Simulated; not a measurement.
A run of the program is set up as follows.

Contents of input.yaml:

```yaml
crystal:
  lattice:
    - [0.0, 2.179, 2.179]
    - [2.179, 0.0, 2.179]
    - [2.179, 2.179, 0.0]
  atoms:
    - { symbol: Si, position: [0.0, 0.0, 0.0] }
    - { symbol: C, position: [0.75, 0.75, 0.75] }
hamiltonian:
  xc:
    exchange: hjs_pbesol
    correlation: pbesol
    exx: { coeff: 0.25, omega: 0.207 }
  pseudopotentials: { kind: nc, accuracy: standard }
kpoints:
  mp_grid: { grid: [7, 7, 7] }
  band_path:
    path:
      - [[0.0, 0.0, 0.0], [0.5, 0.0, 0.5], [0.5, 0.25, 0.75], [0.375, 0.375, 0.75], [0.0, 0.0, 0.0], [0.5, 0.5, 0.5], [0.625, 0.25, 0.625], [0.5, 0.25, 0.75], [0.5, 0.5, 0.5], [0.375, 0.375, 0.75]]
      - [[0.625, 0.25, 0.625], [0.5, 0.0, 0.5]]
    npoints: 4
scf:
  occupations: { method: fixed }
  n_extra_bands: 6
output:
  forces: true
  stress: true
  eigenvalues: true
  fatbands: false
  write_density: true
  write_potential: true
  elf: true
  volumetric_format: npy
```

Potentials or basis: PseudoDojo standard (PBEsol files).

The run is started by

```sh
$ dft run input.yaml --threads 1 --pin off --max-ram 2560MiB --backend cpu --events-out ev --progress --plain --runs-dir out
```

Task: Estimate the band gap along the path.

Result: 2.13 eV, indirect (least direct gap 5.66 eV).

Task: Predict the band gap on the k mesh.

Result: 2.39 eV, indirect (least direct gap 5.80 eV).

Levels at the corners of the path, in eV from the valence-band top:
```tsv
point	band 2	band 3	band 4	band 5	band 6	band 7
Γ	0.00	0.00	0.00	7.50	8.52	8.52
X	-8.56	-3.53	-3.53	2.13	5.30	15.86
W	-7.68	-5.51	-5.12	6.28	10.83	10.95
K	-7.97	-6.10	-2.87	4.01	9.03	13.46
Γ	0.00	0.00	0.00	7.50	8.52	8.52
L	-9.40	-1.17	-1.17	6.60	8.40	8.40
U	-7.97	-6.10	-2.87	4.01	9.03	13.46
W	-7.68	-5.51	-5.12	6.28	10.83	10.95
L	-9.40	-1.17	-1.17	6.60	8.40	8.40
K	-7.97	-6.10	-2.87	4.01	9.03	13.46
U	-7.97	-6.10	-2.87	4.01	9.03	13.46
X	-8.56	-3.53	-3.53	2.13	5.30	15.86
```

Caveat: the k mesh misses the band edges, so the gap on the mesh is wider than the one along the path.

**Experimental background.**

“Insight into the structural, elastic and electronic properties of a new orthorhombic 6O-SiC polytype”, 2020, pmc:7200658 quotes, for a bulk crystal of SiC: band gap 2.4 eV (indirect).

Against the measured gap of SiC, 2.4 eV (indirect; quoted in “Insight into the structural, elastic and electronic properties of a new orthorhombic 6O-SiC polytype”, 2020, pmc:7200658), the calculated 2.13 eV is off by -0.27 eV. The value is that of HSEsol, without temperature or zero-point motion.

Timing: the HSEsol band structure behind this (2 atoms in its input) took 5.4 min of wall time on one thread of AMD EPYC 7B13 (Zen 3), with a peak memory of 1.2 GiB. The host was shared with other jobs. The program was a development build.
